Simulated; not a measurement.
**Al8C3N4: gradients before and after relaxing the atoms**

Start: a structure deposited in the COD, taken as it stands.

Space group R-3m:H (No. 166); a = 3.2110, c = 55.0700 Å, γ = 120.00°.

```
site  Wyckoff  site symmetry       x       y       z
 Al1       6c             3m  0.0000  0.0000  0.1502
 Al3       6c             3m  0.0000  0.0000  0.7760
 Al5       6c             3m  0.0000  0.0000  0.6851
 Al7       6c             3m  0.0000  0.0000  0.0634
  C9       6c             3m  0.0000  0.0000  0.8117
 C11       3a            -3m  0.0000  0.0000  0.0000
 N12       6c             3m  0.0000  0.0000  0.0992
 N14       6c             3m  0.0000  0.0000  0.7212
```

One atom of each set is listed; the run and its k-mesh use a cell of 15 atoms with edges of 18.45, 18.45, 18.45 Å.

The numbers come from a DFT calculation (PBE, plane waves and PAW (field gradients read without the response of the frozen cores, which leaves them typically 4 to 6 % off), scalar-relativistic, 420 eV cutoff, Γ-centred 12×12×12 k-points, Fermi–Dirac smearing 0.05 eV).

The largest force at the start is 2.4 eV/Å. Relaxing the ions at fixed cell moves them by 0.200 Å at most (atom 15, N) and 0.109 Å rms.

```
site  moved (Å)            first shell before             first shell after  V_zz before (10²¹ V/m²)  η before
 Al1      0.008            4 C at 1.88–2.10 Å            4 C at 1.89–2.20 Å                     4.74      0.00
 Al3      0.069  3 N at 1.94 Å, 1 C at 1.97 Å  1 C at 1.94 Å, 3 N at 1.97 Å                    -1.04      0.00
 Al5      0.047  1 N at 1.99 Å, 3 C at 2.11 Å  1 N at 1.84 Å, 3 C at 2.09 Å                    -1.62      0.00
 Al7      0.043            4 N at 1.92–1.97 Å            4 N at 1.84–1.96 Å                    0.100      0.00
  C9      0.094           5 Al at 1.88–2.10 Å           5 Al at 1.89–2.20 Å                     0.17      0.00
 C11      0.000                6 Al at 2.11 Å                6 Al at 2.09 Å                     0.91      0.00
 N12      0.177           4 Al at 1.94–1.97 Å           4 Al at 1.84–1.97 Å                     0.23      0.00
 N14      0.200           4 Al at 1.92–1.99 Å           4 Al at 1.84–1.96 Å                     0.76      0.00
```

Problem. How do the gradients change?

Solution. 

| site | V_zz after | η after | change of V_zz |
| --- | --- | --- | --- |
| Al1 | 5.35 | 0.00 | +0.61 |
| Al3 | -2.07 | 0.00 | -1.03 |
| Al5 | -3.37 | 0.00 | -1.75 |
| Al7 | -2.37 | 0.00 | -2.47 |
| C9 | 1.07 | 0.00 | +0.90 |
| C11 | -0.042 | 0.00 | -0.95 |
| N12 | -0.62 | 0.00 | -0.85 |
| N14 | -0.52 | 0.00 | -1.28 |

The largest change of V_zz is on Al7, from 0.100 to -2.37. Small gradients that grow severalfold: C9 (0.17 to 1.07). In per cent, |V_zz| changes by +13 on Al (all sites that start above 2). V_zz changes sign on C11 (same axis), N14 (same axis), N12 (same axis), Al7 (same axis).

The run finds no gap above 0.1 eV (a metal, or nearly one), so the gradients can move by 10 % or more with the k-mesh.
Before: At this cell the principal stresses reach 7 GPa in size with PBE, which can matter for small gradients.
After: At this cell the principal stresses reach 6 GPa in size with PBE, which can matter for small gradients.

Cost: of two timed runs behind this (inputs of 15 atoms), the shorter needed 63 s of wall time and the longer 5.6 min, on one thread of Intel Xeon Platinum 8488C (Sapphire Rapids). Launch command: `dft run input.yaml --threads 1 --pin off --max-ram 3072MiB --backend cpu --events-out ev --progress --plain --runs-dir out`. The hosts were shared, so the times are rough. The program was a development build.
